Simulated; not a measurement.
Set up this calculation, as the native input.

| Property | Result |
| --- | --- |
| Task | relaxation of the atoms |
| Functional | r2SCAN |
| Potentials or basis | all-electron LAPW, scalar-relativistic |
| Basis error allowed | 0.001 eV/atom |
| k mesh | 6 × 6 × 6 |
| Occupations | gaussian, width 0.1 eV |
| Spin | collinear spin, random start |
| Starting moments | [0.38, 0.0] μB |

Crystal: CdSe.

```
Cd Se
1.0
     0.00000    3.07027    3.07027
     3.07027    0.00000    3.07027
     3.07027    3.07027    0.00000
Cd Se
1 1
Cartesian
  0.0072 -0.0158 0.0713
  1.3955 1.4821 1.6018
```

The cell comes from a database or a generator and needn't be the stable form of this composition.

The cell isn't the ideal one: atoms moved at random, drawn with an rms of 0.15 Å.

These files were run (other wordings do the same):

input.yaml

```yaml
crystal:
  lattice:
    - [0.0, 3.0702711986, 3.0702711986]
    - [3.0702711986, 0.0, 3.0702711986]
    - [3.0702711986, 3.0702711986, 0.0]
  atoms:
    - { symbol: Cd, position: [0.007854, 0.015373, -0.013014], spin: 0.38 }
    - { symbol: Se, position: [0.274953, 0.246757, 0.207761] }
kpoints:
  mp_grid: { grid: [6, 6, 6] }
scf:
  occupations: { method: gaussian, width: 0.1 }
hamiltonian:
  xc: r2scan
  pseudopotentials: { kind: all_electron, lapw: { basis_error: 0.001 } }
magnetization:
  spin_polarized: true
output:
  forces: true
  stress: true
relax:
  f_tol: 0.01
  max_steps: 60
```

Potentials or basis: all-electron LAPW, scalar-relativistic.

The run is started by

```sh
$ dft run input.yaml --threads 1 --pin off --max-ram 2560MiB --backend cpu --events-out ev --progress --plain --runs-dir out
```

Results of the run:

```
Energy gained by relaxing : 25.8 meV/atom
Ionic steps               : 4
Pressure after relaxing   : -0.2 GPa
Band gap on the k mesh    : 1.04 eV
Net moment                : 0.00 μB per cell
Absolute moment           : 0.00 μB per cell
```

Caveat: the starting moments weren't kept.

Wall time 11 min on 1 thread of Arm Neoverse V1, with other jobs on the host, peak memory 0.88 GiB.
